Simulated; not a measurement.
# HfS: under pressure, part 2 of 4

This session takes HfS and sets out to put it under pressure.

DFT PBEsol, scalar-relativistic, plane waves, PAW.

**4. Elastic constants at 5 GPa**

input.yaml reads:

```yaml
crystal:
  lattice:
    - [3.3213952503, 0.0, 0.0]
    - [-1.6606976252, 2.8764126628, 0.0]
    - [0.0, 0.0, 3.3847541387]
  atoms:
    - { symbol: Hf, position: [0.0, 0.0, 0.0] }
    - { symbol: S, position: [0.6666666667, 0.3333333333, 0.5] }
basis:
  ecutwfc: 420
kpoints:
  mp_grid: { grid: [12, 12, 12] }
hamiltonian:
  xc: pbesol
scf:
  occupations: { method: fermi_dirac, width: 0.15 }
output:
  forces: true
  stress: true
  eigenvalues: true
elastic:
  mode: relaxed_ion
  amplitude: 0.005
```

On the command line:

```
$ dft run input.yaml --threads 1 --pin off --max-ram 3072MiB --backend cpu --events-out ev --progress --plain --runs-dir out
```

Output:

```text
Warning: RAYON_NUM_THREADS=1 ignored (pool sized by the plan → 1); use --threads N
band count auto-derived: 21 (N_el = 32.0; filled up to band 16; 20 by the electrons, moments and atoms)
[... 7 set-up lines as earlier in the session ...]
Crystal: 2 atoms, lattice volume = 32.337 Å³
Basis set: ecut = 420 eV, 635 PW (Γ), exchange–correlation on 48×48×48 points (8 copies of the dense FFT grid, shifted against one another)
Bands: 21, of which v1, the nominal top of the filled ones, is band 16 counted from 1 (15 counted from 0)
[... 2 set-up lines as earlier in the session ...]
k-points: 133 of 1728 (time reversal used)
[... 10 set-up lines as earlier in the session ...]
SCF iter   1: F=—  HF=-16486.217521 eV  |F-HF|=—  |Δ(HF+E_count)|=         —  Δρ=5.67e-3  dr2=1.23e-2  ethr=1.77e-3  ⟨swp⟩=5.0  Hψ=12203  notcnv=0
preconditioner: auto → none  [metal: Δε(μ)=0.107 eV  Ē_g=17.922 eV  σ=0.150 eV  W_gap=0.17  n_scr=8 (ndim 8)  ℏωp=35.8 eV  f_vac=0.000  D(μ)=0.22/eV (n_scr^D=0)  sad-step TF]
SCF iter   2: F=—  HF=-16486.215422 eV  |F-HF|=—  |Δ(HF+E_count)|=   2.10e-3  Δρ=3.61e-3  dr2=5.52e-3  ethr=3.84e-5  ⟨swp⟩=1.9  Hψ=5123  notcnv=0
SCF iter   3: F=—  HF=-16486.214600 eV  |F-HF|=—  |Δ(HF+E_count)|=   8.22e-4  Δρ=1.63e-3  dr2=1.18e-3  ethr=1.72e-5  ⟨swp⟩=2.0  Hψ=4702  notcnv=0
SCF iter   4: F=—  HF=-16486.213713 eV  |F-HF|=—  |Δ(HF+E_count)|=   8.87e-4  Δρ=3.31e-4  dr2=4.90e-5  ethr=3.68e-6  ⟨swp⟩=2.0  Hψ=4958  notcnv=0
SCF iter   5: F=—  HF=-16486.213711 eV  |F-HF|=—  |Δ(HF+E_count)|=   2.09e-6  Δρ=1.20e-4  dr2=2.12e-6  ethr=1.53e-7  ⟨swp⟩=2.4  Hψ=4597  notcnv=0
SCF iter   6: F=—  HF=-16486.213715 eV  |F-HF|=—  |Δ(HF+E_count)|=   4.19e-6  Δρ=1.54e-5  dr2=6.14e-8  ethr=6.61e-9  ⟨swp⟩=2.0  Hψ=4924  notcnv=0
SCF iter   7: F=—  HF=-16486.213715 eV  |F-HF|=—  |Δ(HF+E_count)|=   1.15e-8  Δρ=3.01e-6  dr2=1.07e-9  ethr=1.92e-10  ⟨swp⟩=2.0  Hψ=4911  notcnv=0
SCF iter   8: F=—  HF=-16486.213715 eV  |F-HF|=—  |Δ(HF+E_count)|=   1.67e-9  Δρ=3.37e-7  dr2=2.41e-11  ethr=3.35e-12  ⟨swp⟩=2.0  Hψ=4952  notcnv=0
SCF iter   9: F=—  HF=-16486.213715 eV  |F-HF|=—  |Δ(HF+E_count)|=    0.00e0  Δρ=5.39e-8  dr2=4.64e-13  ethr=7.52e-14 (applied; sched 1.00e-12)  ⟨swp⟩=2.5  Hψ=4318  notcnv=0
SCF iter  10: F=-16486.213715 eV  HF=-16486.213715 eV  |F-HF|=0.00e0  |Δ(HF+E_count)|=  3.64e-12  Δρ=8.99e-9  dr2=8.44e-15  ethr=1.00e-12  ⟨swp⟩=4.8  Hψ=10478  notcnv=0
SCF 1 converged in 10 iterations: F = -16486.213715 eV  dr2 = 8.44e-15
Crystal: 2 atoms, lattice volume = 32.014 Å³
Symmetry: 4 space group operations
k-points: 301 of 1728 (time reversal used)
[... 2 set-up lines as earlier in the session ...]
iter 1 solved again at ethr=7.50e-4 eV; its pass at ethr=3.10e-3 eV (dr2=2.40e-1 eV) is discarded
SCF iter   1: F=—  HF=-16486.321078 eV  |F-HF|=—  |Δ(HF+E_count)|=         —  Δρ=3.74e-2  dr2=2.41e-1  ethr=7.50e-4  ⟨swp⟩=1.0  Hψ=36431  notcnv=0
preconditioner: auto → none  [metal: Δε(μ)=0.100 eV  Ē_g=17.557 eV  σ=0.150 eV  W_gap=0.17  n_scr=8 (ndim 8)  ℏωp=35.9 eV  f_vac=0.000  D(μ)=0.21/eV (n_scr^D=0)]
SCF iter   2: F=—  HF=-16486.212819 eV  |F-HF|=—  |Δ(HF+E_count)|=   1.08e-1  Δρ=1.00e-2  dr2=1.52e-2  ethr=7.50e-4  ⟨swp⟩=2.0  Hψ=12644  notcnv=0
SCF iter   3: F=—  HF=-16486.201757 eV  |F-HF|=—  |Δ(HF+E_count)|=   1.11e-2  Δρ=4.78e-3  dr2=4.27e-3  ethr=4.74e-5  ⟨swp⟩=2.0  Hψ=11037  notcnv=0
SCF iter   4: F=—  HF=-16486.200067 eV  |F-HF|=—  |Δ(HF+E_count)|=   1.69e-3  Δρ=9.46e-4  dr2=1.59e-4  ethr=1.33e-5  ⟨swp⟩=2.0  Hψ=11150  notcnv=0
SCF iter   5: F=—  HF=-16486.200546 eV  |F-HF|=—  |Δ(HF+E_count)|=   4.79e-4  Δρ=5.68e-4  dr2=1.57e-4  ethr=4.95e-7  ⟨swp⟩=2.0  Hψ=11312  notcnv=0
SCF iter   6: F=—  HF=-16486.200510 eV  |F-HF|=—  |Δ(HF+E_count)|=   3.53e-5  Δρ=9.09e-5  dr2=2.69e-6  ethr=4.91e-7  ⟨swp⟩=2.0  Hψ=9928  notcnv=0
SCF iter   7: F=—  HF=-16486.200521 eV  |F-HF|=—  |Δ(HF+E_count)|=   1.08e-5  Δρ=2.15e-5  dr2=9.37e-8  ethr=8.42e-9  ⟨swp⟩=2.0  Hψ=11216  notcnv=0
SCF iter   8: F=—  HF=-16486.200521 eV  |F-HF|=—  |Δ(HF+E_count)|=   3.40e-8  Δρ=2.89e-6  dr2=1.68e-9  ethr=2.93e-10  ⟨swp⟩=2.0  Hψ=10582  notcnv=0
SCF iter   9: F=—  HF=-16486.200521 eV  |F-HF|=—  |Δ(HF+E_count)|=  7.46e-10  Δρ=5.99e-7  dr2=6.61e-11  ethr=5.25e-12  ⟨swp⟩=2.0  Hψ=10931  notcnv=0
SCF iter  10: F=—  HF=-16486.200521 eV  |F-HF|=—  |Δ(HF+E_count)|=  2.18e-11  Δρ=1.50e-7  dr2=3.79e-12  ethr=2.07e-13 (applied; sched 1.00e-12)  ⟨swp⟩=2.0  Hψ=11037  notcnv=0
SCF iter  11: F=-16486.200521 eV  HF=-16486.200521 eV  |F-HF|=7.28e-12  |Δ(HF+E_count)|=  3.64e-12  Δρ=2.41e-8  dr2=5.64e-14  ethr=1.00e-12  ⟨swp⟩=3.8  Hψ=28509  notcnv=0
SCF 2 converged in 11 iterations: F = -16486.200521 eV  dr2 = 5.64e-14
relax step   1: F+E_penalty+E_count = -16486.20052124 eV  Δ(F+E_penalty+E_count) = +0.000e0 eV  max|allowed force component| = 6.613e-2 eV/Å  Δτ_max = 0.0000 Å  (11 SCF iters, accepted)
[... 1 set-up line as earlier in the session ...]
iter 1 solved again at ethr=8.98e-8 eV; its pass at ethr=3.10e-3 eV (dr2=2.87e-5 eV) is discarded
SCF iter   1: F=—  HF=-16486.200709 eV  |F-HF|=—  |Δ(HF+E_count)|=         —  Δρ=4.20e-4  dr2=3.00e-5  ethr=8.98e-8  ⟨swp⟩=2.0  Hψ=28497  notcnv=0
preconditioner: auto → none  [metal: Δε(μ)=0.064 eV  Ē_g=17.996 eV  σ=0.150 eV  W_gap=0.11  n_scr=8 (ndim 8)  ℏωp=35.9 eV  f_vac=0.000  D(μ)=0.22/eV (n_scr^D=0)]
SCF iter   2: F=—  HF=-16486.200709 eV  |F-HF|=—  |Δ(HF+E_count)|=   9.77e-7  Δρ=1.75e-4  dr2=2.62e-6  ethr=8.98e-8  ⟨swp⟩=2.0  Hψ=7905  notcnv=0
SCF iter   3: F=—  HF=-16486.200708 eV  |F-HF|=—  |Δ(HF+E_count)|=   7.81e-7  Δρ=4.46e-5  dr2=1.69e-7  ethr=8.19e-9  ⟨swp⟩=2.7  Hψ=10002  notcnv=0
SCF iter   4: F=—  HF=-16486.200708 eV  |F-HF|=—  |Δ(HF+E_count)|=   2.60e-9  Δρ=5.80e-6  dr2=5.21e-9  ethr=5.29e-10  ⟨swp⟩=2.0  Hψ=11021  notcnv=0
SCF iter   5: F=—  HF=-16486.200708 eV  |F-HF|=—  |Δ(HF+E_count)|=  5.53e-10  Δρ=1.89e-6  dr2=7.87e-10  ethr=1.63e-11  ⟨swp⟩=2.0  Hψ=11128  notcnv=0
SCF iter   6: F=—  HF=-16486.200708 eV  |F-HF|=—  |Δ(HF+E_count)|=  2.04e-10  Δρ=5.45e-7  dr2=1.02e-10  ethr=2.46e-12  ⟨swp⟩=2.0  Hψ=11115  notcnv=0
SCF iter   7: F=—  HF=-16486.200708 eV  |F-HF|=—  |Δ(HF+E_count)|=  3.64e-11  Δρ=1.88e-7  dr2=3.28e-12  ethr=3.18e-13 (applied; sched 1.00e-12)  ⟨swp⟩=2.0  Hψ=11109  notcnv=0
SCF iter   8: F=-16486.200708 eV  HF=-16486.200708 eV  |F-HF|=3.64e-12  |Δ(HF+E_count)|=  7.28e-12  Δρ=1.62e-8  dr2=1.61e-14  ethr=1.00e-12  ⟨swp⟩=3.8  Hψ=28555  notcnv=0
SCF 3 converged in 8 iterations: F = -16486.200708 eV  dr2 = 1.61e-14
relax step   2: F+E_penalty+E_count = -16486.20070774 eV  Δ(F+E_penalty+E_count) = -1.865e-4 eV  max|allowed force component| = 1.121e-2 eV/Å  Δτ_max = 0.0034 Å  (8 SCF iters, accepted)
SCF iter   1: F=—  HF=-16486.200704 eV  |F-HF|=—  |Δ(HF+E_count)|=         —  Δρ=6.10e-5  dr2=6.38e-7  ethr=1.97e-8  ⟨swp⟩=5.5  Hψ=22952  notcnv=0
preconditioner: auto → none  [metal: Δε(μ)=0.066 eV  Ē_g=17.996 eV  σ=0.150 eV  W_gap=0.11  n_scr=8 (ndim 8)  ℏωp=35.9 eV  f_vac=0.000  D(μ)=0.22/eV (n_scr^D=0)]
SCF iter   2: F=—  HF=-16486.200713 eV  |F-HF|=—  |Δ(HF+E_count)|=   9.06e-6  Δρ=2.52e-5  dr2=5.44e-8  ethr=1.99e-9  ⟨swp⟩=1.8  Hψ=11455  notcnv=0
SCF iter   3: F=—  HF=-16486.200713 eV  |F-HF|=—  |Δ(HF+E_count)|=   1.46e-8  Δρ=6.54e-6  dr2=3.62e-9  ethr=1.70e-10  ⟨swp⟩=2.3  Hψ=8867  notcnv=0
SCF iter   4: F=—  HF=-16486.200713 eV  |F-HF|=—  |Δ(HF+E_count)|=  4.73e-11  Δρ=8.70e-7  dr2=1.85e-10  ethr=1.13e-11  ⟨swp⟩=2.0  Hψ=11138  notcnv=0
SCF iter   5: F=—  HF=-16486.200713 eV  |F-HF|=—  |Δ(HF+E_count)|=    0.00e0  Δρ=4.32e-7  dr2=7.91e-11  ethr=5.79e-13 (applied; sched 1.00e-12)  ⟨swp⟩=2.0  Hψ=11262  notcnv=0
SCF iter   6: F=—  HF=-16486.200713 eV  |F-HF|=—  |Δ(HF+E_count)|=  3.27e-11  Δρ=9.84e-8  dr2=1.38e-12  ethr=2.47e-13 (applied; sched 1.00e-12)  ⟨swp⟩=2.0  Hψ=10717  notcnv=0
SCF iter   7: F=-16486.200713 eV  HF=-16486.200713 eV  |F-HF|=7.28e-12  |Δ(HF+E_count)|=    0.00e0  Δρ=2.75e-8  dr2=7.09e-14  ethr=1.00e-12  ⟨swp⟩=3.3  Hψ=27707  notcnv=0
SCF 4 converged in 7 iterations: F = -16486.200713 eV  dr2 = 7.09e-14
relax step   3: F+E_penalty+E_count = -16486.20071322 eV  Δ(F+E_penalty+E_count) = -5.482e-6 eV  max|allowed force component| = 4.782e-5 eV/Å  Δτ_max = 0.0005 Å  (7 SCF iters, accepted)
[... from here on, the SCF cycles and remarks between the steps are left out ...]
relax step   1: F+E_penalty+E_count = -16486.20789505 eV  Δ(F+E_penalty+E_count) = +0.000e0 eV  max|allowed force component| = 3.256e-2 eV/Å  Δτ_max = 0.0000 Å  (11 SCF iters, accepted)
relax step   2: F+E_penalty+E_count = -16486.20794190 eV  Δ(F+E_penalty+E_count) = -4.685e-5 eV  max|allowed force component| = 4.083e-4 eV/Å  Δτ_max = 0.0014 Å  (8 SCF iters, accepted)
relax step   3: F+E_penalty+E_count = -16486.20794191 eV  Δ(F+E_penalty+E_count) = -7.341e-9 eV  max|allowed force component| = 8.772e-7 eV/Å  Δτ_max = 0.0000 Å  (6 SCF iters, accepted)
relax step   1: F+E_penalty+E_count = -16486.21803464 eV  Δ(F+E_penalty+E_count) = +0.000e0 eV  max|allowed force component| = 3.157e-2 eV/Å  Δτ_max = 0.0000 Å  (11 SCF iters, accepted)
relax step   2: F+E_penalty+E_count = -16486.21807930 eV  Δ(F+E_penalty+E_count) = -4.466e-5 eV  max|allowed force component| = 5.371e-4 eV/Å  Δτ_max = 0.0014 Å  (8 SCF iters, accepted)
relax step   3: F+E_penalty+E_count = -16486.21807931 eV  Δ(F+E_penalty+E_count) = -1.297e-8 eV  max|allowed force component| = 1.120e-6 eV/Å  Δτ_max = 0.0000 Å  (6 SCF iters, accepted)
relax step   1: F+E_penalty+E_count = -16486.22090336 eV  Δ(F+E_penalty+E_count) = +0.000e0 eV  max|allowed force component| = 6.219e-2 eV/Å  Δτ_max = 0.0000 Å  (11 SCF iters, accepted)
relax step   2: F+E_penalty+E_count = -16486.22107784 eV  Δ(F+E_penalty+E_count) = -1.745e-4 eV  max|allowed force component| = 3.348e-4 eV/Å  Δτ_max = 0.0028 Å  (8 SCF iters, accepted)
relax step   3: F+E_penalty+E_count = -16486.22107784 eV  Δ(F+E_penalty+E_count) = -5.079e-9 eV  max|allowed force component| = 1.403e-6 eV/Å  Δτ_max = 0.0000 Å  (6 SCF iters, accepted)
relax step   1: F+E_penalty+E_count = -16486.21195639 eV  Δ(F+E_penalty+E_count) = +0.000e0 eV  max|allowed force component| = 2.889e-3 eV/Å  Δτ_max = 0.0000 Å  (11 SCF iters, accepted)
relax step   2: F+E_penalty+E_count = -16486.21195675 eV  Δ(F+E_penalty+E_count) = -3.602e-7 eV  max|allowed force component| = 5.139e-4 eV/Å  Δτ_max = 0.0002 Å  (7 SCF iters, accepted)
relax step   3: F+E_penalty+E_count = -16486.21195677 eV  Δ(F+E_penalty+E_count) = -1.186e-8 eV  max|allowed force component| = 1.962e-5 eV/Å  Δτ_max = 0.0000 Å  (6 SCF iters, accepted)
relax step   1: F+E_penalty+E_count = -16486.21327483 eV  Δ(F+E_penalty+E_count) = +0.000e0 eV  max|allowed force component| = 7.209e-4 eV/Å  Δτ_max = 0.0000 Å  (10 SCF iters, accepted)
relax step   2: F+E_penalty+E_count = -16486.21327485 eV  Δ(F+E_penalty+E_count) = -2.313e-8 eV  max|allowed force component| = 6.654e-6 eV/Å  Δτ_max = 0.0000 Å  (6 SCF iters, accepted)
relax step   1: F+E_penalty+E_count = -16486.21327483 eV  Δ(F+E_penalty+E_count) = +0.000e0 eV  max|allowed force component| = 7.209e-4 eV/Å  Δτ_max = 0.0000 Å  (10 SCF iters, accepted)
relax step   2: F+E_penalty+E_count = -16486.21327485 eV  Δ(F+E_penalty+E_count) = -2.238e-8 eV  max|allowed force component| = 1.290e-4 eV/Å  Δτ_max = 0.0000 Å  (6 SCF iters, accepted)
relax step   3: F+E_penalty+E_count = -16486.21327485 eV  Δ(F+E_penalty+E_count) = -7.494e-10 eV  max|allowed force component| = 2.434e-6 eV/Å  Δτ_max = 0.0000 Å  (6 SCF iters, accepted)
relax step   1: F+E_penalty+E_count = -16486.21195639 eV  Δ(F+E_penalty+E_count) = +0.000e0 eV  max|allowed force component| = 2.889e-3 eV/Å  Δτ_max = 0.0000 Å  (11 SCF iters, accepted)
relax step   2: F+E_penalty+E_count = -16486.21195675 eV  Δ(F+E_penalty+E_count) = -3.602e-7 eV  max|allowed force component| = 5.139e-4 eV/Å  Δτ_max = 0.0002 Å  (7 SCF iters, accepted)
SCF iter   1: F=—  HF=-16486.211948 eV  |F-HF|=—  |Δ(HF+E_count)|=         —  Δρ=2.88e-6  dr2=1.42e-9  ethr=4.21e-11  ⟨swp⟩=6.1  Hψ=51525  notcnv=0
SCF iter   2: F=—  HF=-16486.211957 eV  |F-HF|=—  |Δ(HF+E_count)|=   8.67e-6  Δρ=1.24e-6  dr2=1.63e-10  ethr=4.45e-12  ⟨swp⟩=2.0  Hψ=21460  notcnv=0
SCF iter   3: F=—  HF=-16486.211957 eV  |F-HF|=—  |Δ(HF+E_count)|=  3.27e-11  Δρ=4.00e-7  dr2=2.73e-11  ethr=5.10e-13 (applied; sched 1.00e-12)  ⟨swp⟩=2.0  Hψ=15874  notcnv=0
SCF iter   4: F=—  HF=-16486.211957 eV  |F-HF|=—  |Δ(HF+E_count)|=  1.09e-11  Δρ=1.34e-7  dr2=2.76e-12  ethr=8.52e-14 (applied; sched 1.00e-12)  ⟨swp⟩=2.1  Hψ=16110  notcnv=0
SCF iter   5: F=—  HF=-16486.211957 eV  |F-HF|=—  |Δ(HF+E_count)|=  3.64e-12  Δρ=3.56e-8  dr2=1.90e-13  ethr=8.64e-15 (applied; sched 1.00e-12)  ⟨swp⟩=2.0  Hψ=17642  notcnv=0
SCF iter   6: F=-16486.211957 eV  HF=-16486.211957 eV  |F-HF|=1.09e-11  |Δ(HF+E_count)|=  7.28e-12  Δρ=1.15e-8  dr2=1.89e-14  ethr=1.00e-12  ⟨swp⟩=4.7  Hψ=36960  notcnv=0
SCF 35 converged in 6 iterations: F = -16486.211957 eV  dr2 = 1.89e-14
relax step   3: F+E_penalty+E_count = -16486.21195677 eV  Δ(F+E_penalty+E_count) = -1.187e-8 eV  max|allowed force component| = 1.962e-5 eV/Å  Δτ_max = 0.0000 Å  (6 SCF iters, accepted)
iter 1 solved again at ethr=1.00e-12 eV; its pass at ethr=3.10e-3 eV (dr2=5.27e-11 eV) is discarded
SCF iter   1: F=—  HF=-16486.211948 eV  |F-HF|=—  |Δ(HF+E_count)|=         —  Δρ=5.85e-7  dr2=5.42e-11  ethr=1.00e-12  ⟨swp⟩=2.0  Hψ=51161  notcnv=0
SCF iter   2: F=—  HF=-16486.211957 eV  |F-HF|=—  |Δ(HF+E_count)|=   8.67e-6  Δρ=3.89e-7  dr2=4.17e-11  ethr=1.69e-13 (applied; sched 1.00e-12)  ⟨swp⟩=3.0  Hψ=23324  notcnv=0
SCF iter   3: F=—  HF=-16486.211957 eV  |F-HF|=—  |Δ(HF+E_count)|=  7.28e-12  Δρ=2.19e-7  dr2=8.77e-12  ethr=1.30e-13 (applied; sched 1.00e-12)  ⟨swp⟩=1.9  Hψ=11598  notcnv=0
SCF iter   4: F=—  HF=-16486.211957 eV  |F-HF|=—  |Δ(HF+E_count)|=  3.64e-12  Δρ=1.51e-7  dr2=3.78e-12  ethr=2.74e-14 (applied; sched 1.00e-12)  ⟨swp⟩=1.0  Hψ=9996  notcnv=0
SCF iter   5: F=—  HF=-16486.211957 eV  |F-HF|=—  |Δ(HF+E_count)|=    0.00e0  Δρ=1.15e-7  dr2=2.14e-12  ethr=1.18e-14 (applied; sched 1.00e-12)  ⟨swp⟩=1.0  Hψ=9996  notcnv=0
SCF iter   6: F=—  HF=-16486.211957 eV  |F-HF|=—  |Δ(HF+E_count)|=  3.64e-12  Δρ=6.36e-8  dr2=6.20e-13  ethr=6.67e-15 (applied; sched 1.00e-12)  ⟨swp⟩=1.0  Hψ=9997  notcnv=0
SCF iter   7: F=—  HF=-16486.211957 eV  |F-HF|=—  |Δ(HF+E_count)|=  3.64e-12  Δρ=3.75e-8  dr2=2.25e-13  ethr=1.94e-15 (applied; sched 1.00e-12)  ⟨swp⟩=1.0  Hψ=9996  notcnv=0
SCF iter   8: F=-16486.211957 eV  HF=-16486.211957 eV  |F-HF|=0.00e0  |Δ(HF+E_count)|=  3.64e-12  Δρ=2.29e-8  dr2=8.29e-14  ethr=1.00e-12  ⟨swp⟩=4.0  Hψ=28596  notcnv=0
SCF 36 converged in 8 iterations: F = -16486.211957 eV  dr2 = 8.29e-14
SCF converged after 10 iterations
Free energy (F): -16486.213715 eV
Harris-Foulkes:  -16486.213715 eV  (|F-HF|=0.00e0)
Internal energy: -16486.194061 eV  (E = F + TS)
E sigma→0 (E₀):  -16486.203888 eV
Entropy (-TS):   -0.019653 eV (-9.827 meV/atom)
Fermi energy:    19.480052 eV
--- Per-component energies (eV) ---
  E_band       = 73.342526
  E_kinetic    = 537.795011
  E_local      = -5539.894174  (includes V_loc(G=0)·N_el)
  E_nonlocal   = -1210.484091
  E_hartree    = 2614.092522
  E_xc         = -397.002383
  E_vxc        = -357.763044  (∫ρ·V_xc dr)
  E_paw        = -7391.268577  (= ΣΔE_a)
  E_vpaw       = 1415.503787  (= ΣTr[D̂ρ^β])
  E_aug_tail   = 0.000000  (compensation charges beyond the density's cutoff)
  E_ewald      = -5100.745411
  E_core_change = 1.313041  (= ΣΔE_core)
  E_smearing   = -0.019653  (= −TS)
  E_closure    = 0.000000  (closes the sum)
  Σ components = -16486.213715   (vs F -16486.213715, Δ=0.00e0)
--- Forces (eV/Å), atoms counted from 1 ---
  atom   1  Hf    -0.00000000    -0.00000000    -0.00000000
  atom   2  S      0.00000000    -0.00000000     0.00000000
  max |Σ_I F_I| component: 9.71e-17 eV/Å
--- Stress (GPa, compression-positive) ---
        5.014866      -0.000000       0.000000
       -0.000000       5.014866      -0.000000
        0.000000      -0.000000       5.000730
  P = ⅓ Tr σ = 5.0102 GPa (50.102 kbar)
--- Band table (eV; the first three rows and the last of 133) ---
  k-point 0: bands = ["-42.8330", "-11.6326", "-11.3441", "-11.3441", "2.9511", "7.1906", "7.1946", "7.1946", "7.1962", "7.1962", "7.2309", "7.2846", "15.5029", "15.5029", "15.7574", "16.1910", "21.4987", "22.2358", "22.2358", "22.6876", "22.6876"]
  k-point 1: bands = ["-42.8324", "-11.6566", "-11.3422", "-11.3422", "3.0463", "7.1885", "7.1929", "7.1929", "7.1982", "7.1982", "7.2308", "7.2846", "14.8051", "15.5408", "15.5408", "17.0581", "21.4206", "21.4206", "21.7037", "23.4226", "23.4226"]
  k-point 2: bands = ["-42.8305", "-11.7217", "-11.3370", "-11.3370", "3.3177", "7.1834", "7.1891", "7.1891", "7.2030", "7.2030", "7.2301", "7.2847", "13.6183", "15.6440", "15.6440", "18.0792", "20.5569", "20.5569", "22.2224", "23.7614", "23.7614"]
  k-point 132: bands = ["-42.7971", "-11.8288", "-11.6466", "-11.6008", "4.9260", "7.1995", "7.2016", "7.2070", "7.2075", "7.2324", "7.2667", "7.2996", "11.9564", "12.8697", "14.4008", "19.2081", "22.2076", "23.7903", "23.9869", "25.6115", "25.8251"]
--- Elastic constants: 3 strain directions × 4 members + reference (group order 12) ---
  dense FFT box of the reference and of every strained cell: 24×24×24
  strains applied: 11, 33, 23; error gains: componentwise 1.00 (the most a stress slope's error grows in a printed constant), spectral 1.41 (1 for all six strains in a standard setting)
  C = ∂σ_k/∂η_j (tension-positive GPa; Voigt order 11 22 33 23 13 12):
       279.249    114.785    138.394      0.000     -0.000      0.000
       114.785    279.249    138.394     -0.000      0.000      0.000
       138.397    138.397    336.456      0.000     -0.000      0.000
         0.000     -0.000     -0.000    171.776      0.000     -0.000
         0.000     -0.000      0.000      0.000    171.776     -0.000
        -0.000      0.000     -0.000      0.000      0.000     82.232
  reference stress σ⁰ (GPa):     -5.015     -5.015     -5.001      0.000     -0.000      0.000
  C* (energy form; C + prestress term) asymmetry max|C*_kj − C*_jk| = 1.700e-2 GPa — a small one proves nothing (zero by symmetry where the batch's group is 432, −43m or m−3m); a large one is finite-difference/SCF noise where every solve meets its electron count
  moduli (Voigt/Reuss/Hill, GPa): K = 186.46/183.63/185.04   G = 118.72/104.53/111.62   E = 278.81   ν = 0.249
  mechanically stable: yes (min eigenvalue of sym C = 82.23 GPa)
  harmonic check of the ions' relaxations: strain 23: 1 pair too noisy to judge
  the stresses are not corrected for the forces that the relaxations left standing (`elastic.f_tol`)
  strain η (Voigt 11):  stress-route row diagonal C_11 = 279.25 GPa, energy-path curvature d²(F+E_count+ΔE)/dδ²/Ω₀ = 279.25 GPa
    cells at ±δ against ±2δ: C11 279.33 and 279.59 GPa, apart by 0.09 % of the column's largest entry
         δ    σ_11 (GPa)             F (eV)   n_scf  n_hpsi   n_pw
    -1.000e-2      -7.9003      -16486.2007132       7   97717    648   relax 3 steps, max|allowed force component| 4.78e-5 eV/Å
    -5.000e-3      -6.4339      -16486.2079419       8  103218    652   relax 3 steps, max|allowed force component| 8.77e-7 eV/Å
     5.000e-3      -3.6406      -16486.2180793       8  101050    659   relax 3 steps, max|allowed force component| 1.12e-6 eV/Å
     1.000e-2      -2.3084      -16486.2210778       9  120646    659   relax 3 steps, max|allowed force component| 1.40e-6 eV/Å
  strain η (Voigt 33):  stress-route row diagonal C_33 = 336.46 GPa, energy-path curvature d²(F+E_count+ΔE)/dδ²/Ω₀ = 336.47 GPa
    cells at ±δ against ±2δ: C33 336.54 and 336.77 GPa, apart by 0.07 % of the column's largest entry
         δ    σ_33 (GPa)             F (eV)   n_scf  n_hpsi   n_pw
    -1.000e-2      -8.4721      -16486.2001561       9   57984    659   relax 0 steps, max|allowed force component| 6.48e-17 eV/Å
    -5.000e-3      -6.7092      -16486.2078121       4   43135    659   relax 0 steps, max|allowed force component| 3.24e-17 eV/Å
     5.000e-3      -3.3439      -16486.2179206       5   47147    660   relax 0 steps, max|allowed force component| 5.09e-17 eV/Å
     1.000e-2      -1.7366      -16486.2204810       7   50087    660   relax 0 steps, max|allowed force component| 1.85e-17 eV/Å
  strain η (Voigt 23):  stress-route row diagonal C_44 = 171.78 GPa, energy-path curvature d²(F+E_count+ΔE)/dδ²/Ω₀ = 174.29 GPa
    cells at ±δ against ±2δ: C44 171.76 and 171.71 GPa, apart by 0.03 % of the column's largest entry
         δ    σ_23 (GPa)             F (eV)   n_scf  n_hpsi   n_pw
    -1.000e-2      -1.7171      -16486.2119568       8  159931    657   relax 3 steps, max|allowed force component| 1.96e-5 eV/Å
    -5.000e-3      -0.8588      -16486.2132749       8  159797    659   relax 2 steps, max|allowed force component| 6.65e-6 eV/Å
     5.000e-3       0.8588      -16486.2132749       9  169752    659   relax 3 steps, max|allowed force component| 2.43e-6 eV/Å
     1.000e-2       1.7171      -16486.2119568       8  159902    657   relax 3 steps, max|allowed force component| 1.96e-5 eV/Å
```

Wall time 14 min (1 thread of Arm Neoverse V1, shared host); peak memory 0.63 GiB.

The cell stands under 5.0 GPa, so these are stress–strain coefficients at that pressure.

Derived from the tensor and the density, 10.812 g/cm³, with v_l = √((B+4G/3)/ρ), v_t = √(G/ρ), v_m = [(2/v_t³+1/v_l³)/3]^(−1/3) and Θ = (ħ/k_B)·v_m·(6π²n/V)^(1/3):

| quantity | value |
| --- | --- |
| bulk modulus B | 185.0 GPa |
| shear modulus G | 111.6 GPa |
| B/G | 1.66 |
| universal anisotropy index | 0.69 |
| sound speeds v_l, v_t | 5557, 3213 m/s |
| Debye temperature Θ | 420 K |

Young's modulus by Cartesian direction:

| direction | E (GPa) |
| --- | --- |
| (1, 0, 0) | 207 |
| (0, 1, 0) | 207 |
| (0, 0, 1) | 239 |
| (1, 1, 0) | 207 |
| (1, 0, 1) | 336 |
| (0, 1, 1) | 336 |
| (1, 1, 1) | 308 |

(Part 2 of 4 ends here.)
